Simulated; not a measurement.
Geometry optimisation: input, command and trajectory.

```yaml
crystal:
  lattice:
    - [6.3194334067, 0.0, 0.0]
    - [-3.1597167033, 5.4727898677, 0.0]
    - [0.0, 0.0, 16.9394647147]
  atoms:
    - { symbol: W, position: [0.1666666667, 0.3333333333, 0.0] }
    - { symbol: W, position: [0.1666666667, 0.8333333333, 0.0] }
    - { symbol: W, position: [0.6666666667, 0.3333333333, 0.0] }
    - { symbol: W, position: [0.6666666667, 0.8333333333, 0.0] }
    - { symbol: S, position: [0.3333333333, 0.1666666667, 0.9069626067] }
    - { symbol: S, position: [0.3333333333, 0.6666666667, 0.9069626067] }
    - { symbol: S, position: [0.8333333333, 0.1666666667, 0.9069626067] }
    - { symbol: S, position: [0.8333333333, 0.6666666667, 0.9069626067] }
    - { symbol: S, position: [0.3333333333, 0.1666666667, 0.0930373933] }
    - { symbol: S, position: [0.3333333333, 0.6666666667, 0.0930373933] }
    - { symbol: S, position: [0.8333333333, 0.1666666667, 0.0930373933] }
    - { symbol: S, position: [0.8333333333, 0.6666666667, 0.0930373933] }
    - { symbol: Na, position: [0.0, 0.0, 0.5] }
basis:
  ecutwfc: 420
kpoints:
  mp_grid: { grid: [6, 6, 2] }
hamiltonian:
  xc: pbe
  dispersion: d3bj
scf:
  occupations: { method: gaussian, width: 0.1 }
output:
  forces: true
  stress: true
  eigenvalues: true
  write_density: true
  write_potential: true
  elf: true
  volumetric_format: npy
relax:
  adjacent_minimum: "off"
  f_tol: 0.025
  max_steps: 70
  cell: { stress_tol: 0.12 }
```

```bash
dft run input.yaml --threads 2 --pin off --max-ram 5120MiB --backend cpu --events-out ev --progress --plain --runs-dir out
```

Method: DFT PBE+D3(BJ), scalar-relativistic, plane waves, PAW.

Of 17 frames 10 are shown, positions in Å and forces in eV/Å; the SCF threshold varies from step to step. Steps run on the plane waves of an earlier cell, with a Pulay correction in the pressure. The basis is chosen afresh for the last frame, the zero of the energies, and can be on the way; energy and pressure step there, also at an unchanged geometry.

```xyz
13
Lattice="6.3194 0.0000 0.0000 -3.1597 5.4728 0.0000 0.0000 0.0000 16.9395" Properties=species:S:1:pos:R:3:forces:R:3 pbc="T T T" step=1 free_energy_over_end_meV_per_atom=91.33 pressure_GPa=-0.16
W     0.0000    1.8243    0.0000    0.0000    0.0000    0.0000
W    -1.5799    4.5607    0.0000    0.0000    0.0000    0.0000
W     3.1597    1.8243    0.0000    0.0000    0.0000    0.0000
W     1.5799    4.5607    0.0000    0.0000    0.0000    0.0000
S     1.5799    0.9121   15.3635   -0.0010    0.0000    0.0010
S     0.0000    3.6485   15.3635    0.0000    0.0000    0.0020
S     4.7396    0.9121   15.3635    0.0010    0.0000    0.0010
S     3.1597    3.6485   15.3635    0.0000    0.0010    0.0010
S     1.5799    0.9121    1.5760   -0.0010    0.0000   -0.0010
S     0.0000    3.6485    1.5760    0.0000    0.0000   -0.0020
S     4.7396    0.9121    1.5760    0.0010    0.0000   -0.0010
S     3.1597    3.6485    1.5760    0.0000    0.0010   -0.0010
Na    0.0000    0.0000    8.4697    0.0000    0.0000    0.0000
13
Lattice="6.2999 0.0000 0.0000 -3.1499 5.4558 0.0000 0.0000 0.0000 16.7457" Properties=species:S:1:pos:R:3:forces:R:3 pbc="T T T" step=3 free_energy_over_end_meV_per_atom=90.71 pressure_GPa=0.03
W     0.0000    1.8188    0.0000    0.0000   -0.0010    0.0000
W    -1.5748    4.5465    0.0000   -0.0010    0.0000    0.0000
W     3.1499    1.8186    0.0000    0.0000    0.0000    0.0000
W     1.5748    4.5465    0.0000    0.0010    0.0000    0.0000
S     1.5749    0.9093   15.1657    0.0000    0.0000   -0.0060
S     0.0000    3.6372   15.1653    0.0000    0.0000   -0.0010
S     4.7249    0.9093   15.1657    0.0000    0.0000   -0.0060
S     3.1499    3.6373   15.1657    0.0000    0.0000   -0.0060
S     1.5749    0.9093    1.5801    0.0000    0.0000    0.0060
S     0.0000    3.6372    1.5805    0.0000    0.0000    0.0010
S     4.7249    0.9093    1.5801    0.0000    0.0000    0.0060
S     3.1499    3.6373    1.5801    0.0000    0.0000    0.0060
Na    0.0000    0.0000    8.3729    0.0000    0.0000    0.0000
13
Lattice="6.3065 0.0000 0.0000 -3.1533 5.4616 0.0000 0.0000 0.0000 15.7958" Properties=species:S:1:pos:R:3:forces:R:3 pbc="T T T" step=5 free_energy_over_end_meV_per_atom=87.57 pressure_GPa=0.15
W     0.0000    1.8207    0.0000    0.0000   -0.0010    0.0000
W    -1.5765    4.5512    0.0000   -0.0010    0.0010    0.0000
W     3.1533    1.8205    0.0000    0.0000    0.0000    0.0000
W     1.5765    4.5512    0.0000    0.0010    0.0010    0.0000
S     1.5766    0.9102   14.2218   -0.0010   -0.0010   -0.0940
S     0.0000    3.6411   14.2214    0.0000    0.0000   -0.0890
S     4.7299    0.9102   14.2218    0.0010   -0.0010   -0.0940
S     3.1533    3.6411   14.2218    0.0000    0.0010   -0.0940
S     1.5766    0.9102    1.5740   -0.0010   -0.0010    0.0940
S     0.0000    3.6411    1.5743    0.0000    0.0000    0.0890
S     4.7299    0.9102    1.5740    0.0010   -0.0010    0.0940
S     3.1533    3.6411    1.5740    0.0000    0.0010    0.0940
Na    0.0000    0.0000    7.8979    0.0000    0.0000    0.0000
13
Lattice="6.2983 0.0000 0.0000 -3.1492 5.4545 0.0000 0.0000 0.0000 15.6117" Properties=species:S:1:pos:R:3:forces:R:3 pbc="T T T" step=6 free_energy_over_end_meV_per_atom=86.69 pressure_GPa=0.03
W     0.0000    1.8184    0.0000    0.0000   -0.0020    0.0000
W    -1.5744    4.5453    0.0000   -0.0020    0.0010    0.0000
W     3.1492    1.8182    0.0000    0.0000    0.0000    0.0000
W     1.5744    4.5453    0.0000    0.0020    0.0010    0.0000
S     1.5745    0.9090   14.0314    0.0000    0.0000   -0.0160
S     0.0000    3.6363   14.0310    0.0000    0.0000   -0.0110
S     4.7239    0.9090   14.0314    0.0000    0.0000   -0.0160
S     3.1492    3.6365   14.0314    0.0000    0.0000   -0.0160
S     1.5745    0.9090    1.5803    0.0000    0.0000    0.0160
S     0.0000    3.6363    1.5807    0.0000    0.0000    0.0110
S     4.7239    0.9090    1.5803    0.0000    0.0000    0.0160
S     3.1492    3.6365    1.5803    0.0000    0.0000    0.0160
Na    0.0000    0.0000    7.8058    0.0000    0.0000    0.0000
13
Lattice="6.2728 0.0000 0.0000 -3.1364 5.4324 0.0000 0.0000 0.0000 13.9488" Properties=species:S:1:pos:R:3:forces:R:3 pbc="T T T" step=8 free_energy_over_end_meV_per_atom=77.69 pressure_GPa=0.65
W     0.0000    1.8111    0.0000    0.0000   -0.0050    0.0000
W    -1.5679    4.5269    0.0000   -0.0040    0.0020    0.0000
W     3.1364    1.8108    0.0000    0.0000    0.0000    0.0000
W     1.5679    4.5269    0.0000    0.0040    0.0020    0.0000
S     1.5678    0.9052   12.3699   -0.0020   -0.0010   -0.1670
S     0.0000    3.6216   12.3692    0.0000    0.0000   -0.1530
S     4.7050    0.9052   12.3699    0.0020   -0.0010   -0.1670
S     3.1364    3.6221   12.3699    0.0000    0.0020   -0.1670
S     1.5678    0.9052    1.5788   -0.0020   -0.0010    0.1670
S     0.0000    3.6216    1.5795    0.0000    0.0000    0.1530
S     4.7050    0.9052    1.5788    0.0020   -0.0010    0.1670
S     3.1364    3.6221    1.5788    0.0000    0.0020    0.1670
Na    0.0000    0.0000    6.9744    0.0000    0.0000    0.0000
13
Lattice="6.3652 0.0000 0.0000 -3.1826 5.5125 0.0000 0.0000 0.0000 12.3077" Properties=species:S:1:pos:R:3:forces:R:3 pbc="T T T" step=10 free_energy_over_end_meV_per_atom=59.60 pressure_GPa=-1.39
W     0.0000    1.8361    0.0000    0.0000    0.0050    0.0000
W    -1.5925    4.5944    0.0000    0.0050   -0.0030    0.0000
W     3.1826    1.8375    0.0000    0.0000    0.0000    0.0000
W     1.5925    4.5944    0.0000   -0.0050   -0.0030    0.0000
S     1.5902    0.9181   10.7328   -0.0080   -0.0040    0.0630
S     0.0000    3.6750   10.7336    0.0000    0.0000    0.0900
S     4.7750    0.9181   10.7328    0.0080   -0.0040    0.0630
S     3.1826    3.6762   10.7328    0.0000    0.0090    0.0630
S     1.5902    0.9181    1.5749   -0.0080   -0.0040   -0.0630
S     0.0000    3.6750    1.5742    0.0000    0.0000   -0.0900
S     4.7750    0.9181    1.5749    0.0080   -0.0040   -0.0630
S     3.1826    3.6762    1.5749    0.0000    0.0090   -0.0630
Na    0.0000    0.0000    6.1539    0.0000    0.0000    0.0000
13
Lattice="6.3591 0.0000 0.0000 -3.1795 5.5071 0.0000 0.0000 0.0000 10.6517" Properties=species:S:1:pos:R:3:forces:R:3 pbc="T T T" step=12 free_energy_over_end_meV_per_atom=29.41 pressure_GPa=1.28
W     0.0000    1.8321    0.0000    0.0000   -0.0260    0.0000
W    -1.5929    4.5911    0.0000   -0.0230    0.0130    0.0000
W     3.1795    1.8357    0.0000    0.0000    0.0000    0.0000
W     1.5929    4.5911    0.0000    0.0230    0.0130    0.0000
S     1.5872    0.9163    9.1188   -0.0110   -0.0060   -0.8600
S     0.0000    3.6714    9.1240    0.0000    0.0000   -0.8830
S     4.7719    0.9163    9.1188    0.0110   -0.0060   -0.8600
S     3.1795    3.6744    9.1188    0.0000    0.0130   -0.8600
S     1.5872    0.9163    1.5329   -0.0110   -0.0060    0.8600
S     0.0000    3.6714    1.5276    0.0000    0.0000    0.8830
S     4.7719    0.9163    1.5329    0.0110   -0.0060    0.8600
S     3.1795    3.6744    1.5329    0.0000    0.0130    0.8600
Na    0.0000    0.0000    5.3258    0.0000    0.0000    0.0000
13
Lattice="6.3883 0.0000 0.0000 -3.1942 5.5325 0.0000 0.0000 0.0000 9.8585" Properties=species:S:1:pos:R:3:forces:R:3 pbc="T T T" step=13 free_energy_over_end_meV_per_atom=10.50 pressure_GPa=1.38
W     0.0000    1.8380    0.0000    0.0000    0.0030    0.0000
W    -1.6024    4.6134    0.0000    0.0030   -0.0020    0.0000
W     3.1942    1.8442    0.0000    0.0000    0.0000    0.0000
W     1.6024    4.6134    0.0000   -0.0030   -0.0020    0.0000
S     1.5941    0.9203    8.3266    0.0390    0.0220   -0.6710
S     0.0000    3.6883    8.3323    0.0000    0.0000   -0.7900
S     4.7943    0.9203    8.3266   -0.0390    0.0220   -0.6710
S     3.1942    3.6918    8.3266    0.0000   -0.0450   -0.6710
S     1.5941    0.9203    1.5318    0.0390    0.0220    0.6710
S     0.0000    3.6883    1.5262    0.0000    0.0000    0.7900
S     4.7943    0.9203    1.5318   -0.0390    0.0220    0.6710
S     3.1942    3.6918    1.5318    0.0000   -0.0450    0.6710
Na    0.0000    0.0000    4.9292    0.0000    0.0000    0.0000
13
Lattice="6.3229 0.0000 0.0000 -3.1615 5.4758 0.0000 0.0000 0.0000 9.9660" Properties=species:S:1:pos:R:3:forces:R:3 pbc="T T T" step=15 free_energy_over_end_meV_per_atom=-0.36 pressure_GPa=0.02
W     0.0000    1.8216    0.0000    0.0000   -0.0210    0.0000
W    -1.5839    4.5650    0.0000   -0.0180    0.0110    0.0000
W     3.1615    1.8253    0.0000    0.0000    0.0000    0.0000
W     1.5839    4.5650    0.0000    0.0180    0.0110    0.0000
S     1.5816    0.9132    8.3860   -0.0260   -0.0150   -0.0340
S     0.0000    3.6505    8.3840    0.0000    0.0000   -0.0760
S     4.7413    0.9132    8.3860    0.0260   -0.0150   -0.0340
S     3.1615    3.6495    8.3860    0.0000    0.0300   -0.0340
S     1.5816    0.9132    1.5800   -0.0260   -0.0150    0.0340
S     0.0000    3.6505    1.5820    0.0000    0.0000    0.0760
S     4.7413    0.9132    1.5800    0.0260   -0.0150    0.0340
S     3.1615    3.6495    1.5800    0.0000    0.0300    0.0340
Na    0.0000    0.0000    4.9830    0.0000    0.0000    0.0000
13
Lattice="6.3173 0.0000 0.0000 -3.1587 5.4710 0.0000 0.0000 0.0000 9.9409" Properties=species:S:1:pos:R:3:forces:R:3 pbc="T T T" step=17 free_energy_over_end_meV_per_atom=0.00 pressure_GPa=0.01
W     0.0000    1.8201    0.0000    0.0000   -0.0030    0.0000
W    -1.5824    4.5609    0.0000   -0.0020    0.0010    0.0000
W     3.1587    1.8237    0.0000    0.0000    0.0000    0.0000
W     1.5824    4.5609    0.0000    0.0020    0.0010    0.0000
S     1.5791    0.9117    8.3581   -0.0070   -0.0040    0.0040
S     0.0000    3.6473    8.3539    0.0000    0.0000   -0.0140
S     4.7382    0.9117    8.3581    0.0070   -0.0040    0.0040
S     3.1587    3.6476    8.3581    0.0000    0.0080    0.0040
S     1.5791    0.9117    1.5828   -0.0070   -0.0040   -0.0040
S     0.0000    3.6473    1.5870    0.0000    0.0000    0.0140
S     4.7382    0.9117    1.5828    0.0070   -0.0040   -0.0040
S     3.1587    3.6476    1.5828    0.0000    0.0080   -0.0040
Na    0.0000    0.0000    4.9705    0.0000    0.0000    0.0000
```

The cell shrinks from 45.1 to 26.4 Å³ an atom. At the end the space group is P-6m2 (tolerance 0.05 Å).

The run took 10 min on 2 threads of Arm Neoverse V1, on a shared host, peak memory 1.2 GiB.

Spin–orbit coupling is left out, which can shift energies with elements as heavy as these. Spin polarisation was left out, and a magnetic state may lie lower. An atom lies near a switch of its D3 coefficient C6 between reference coordination numbers, so the dispersion energy changes steeply there and can make or shift the minimum.